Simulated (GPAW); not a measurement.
Runs of GPAW 26.7.0 on SiO2. Symmetry: R32, No. 155, trigonal system. Conventional cell: a = 7.951 Å, b = 7.951 Å, c = 7.850 Å, α = 90.00°, β = 90.00°, γ = 120.00°. Around Si (site symmetry 2) lie 4 O at 1.61 to 1.62 Å. O (site symmetry 2) is surrounded by 2 Si at 1.61 Å. O (site symmetry 2) has 2 Si at 1.62 Å as nearest neighbours. The cell comes from a database or a generator and needn't be the stable form of this composition.

| task | level | potentials or basis | cell | k mesh | cutoff (eV) | smearing | maxiter | band path | band points | eigensolver | optimizer | gap on the mesh (eV) | pressure (GPa) | relaxed volume (Å³/atom) | largest force (eV/Å) |
| --- | --- | --- | --- | --- | --- | --- | --- | --- | --- | --- | --- | --- | --- | --- | --- |
| band structure | LDA | the program's PAW data sets (release 1.2.1) made for this functional, pw | as given | 4 × 4 × 4 | 800 | fermi-dirac 0.05 eV | 150 | GPZQGFP1Q1LZ | 80 | - | - | 5.59 | 1.5 | - | (b) |
| relaxation of cell and atoms | BLYP+D3 | PAW data sets generated in the run's folder for this functional, pw | relaxed | 3 × 3 × 3 | 800 | fermi-dirac 0.05 eV | 150 | - | - | davidson | BFGS | 5.51 | 0.0 | (a) | - |
| single point | BLYP | PAW data sets generated in the run's folder for this functional, pw | as given | 4 × 4 × 4 | 800 | fermi-dirac 0.05 eV | 150 | - | - | davidson | - | 5.78 | (c) | - | 0.72 |
| relaxation of cell and atoms | LDA | the program's PAW data sets (release 1.2.1) made for this functional, pw | relaxed | 3 × 3 × 3 | 800 | fermi-dirac 0.05 eV | 150 | - | - | - | BFGS | 5.51 | 0.0 | 15.98 | 0.01 |
| single point | LDA | the program's PAW data sets (release 1.2.1) made for this functional, pw | as given | 4 × 4 × 4 | 600 | fermi-dirac 0.05 eV | 120 | - | - | - | - | 5.59 | -2.5 | - | 0.26 |
| relaxation of cell and atoms | PBEsol+D4 | PAW data sets generated in the run's folder for this functional, pw | relaxed | 3 × 3 × 3 | 800 | fermi-dirac 0.05 eV | 150 | - | - | - | LBFGS | 5.57 | 0.1 | 16.09 | 0.02 |
| optical spectrum | LDA | the program's PAW data sets (release 1.2.1) made for this functional, pw | as given | 4 × 4 × 4 | 600 | fermi-dirac 0.001 eV | 150 | - | - | - | - | 5.59 | - | - | - |
| single point | PBEsol | PAW data sets generated in the run's folder for this functional, pw | as given | 4 × 4 × 4 | 800 | fermi-dirac 0.05 eV | 150 | - | - | - | - | 5.78 | 4.8 | - | 0.56 |

Alike in all rows: no spin polarisation.

Problem. Fill in the values left out.

Solution. (a) 16.36; (b) 0.24; (c) 8.2.

Caveats: an odd mesh through Γ misses points on the zone boundary, where band edges often lie (some runs); the real-space grid changes only in steps as the cell moves (some runs); the cutoff is short for stress and forces, so pressures can be off by a GPa or more (some runs); the long-wavelength limit can be off by a per cent or two (some runs).

Not every run made on this cell is shown here.

Timing: 8 timed runs behind this (inputs of 9 atoms) needed 50 s to 8.2 min of wall time each (median 5.3 min), on one thread of Arm Neoverse V1 or Arm Neoverse V2. Of these: LDA single point, 50 s; BLYP single point, 66 s; PBEsol single point, 75 s; LDA cell relaxation, 5.6 min; BLYP+D3 cell relaxation, 5.8 min; LDA band structure, 7.5 min. Each time covers all that its run computed. The hosts were shared with other jobs.
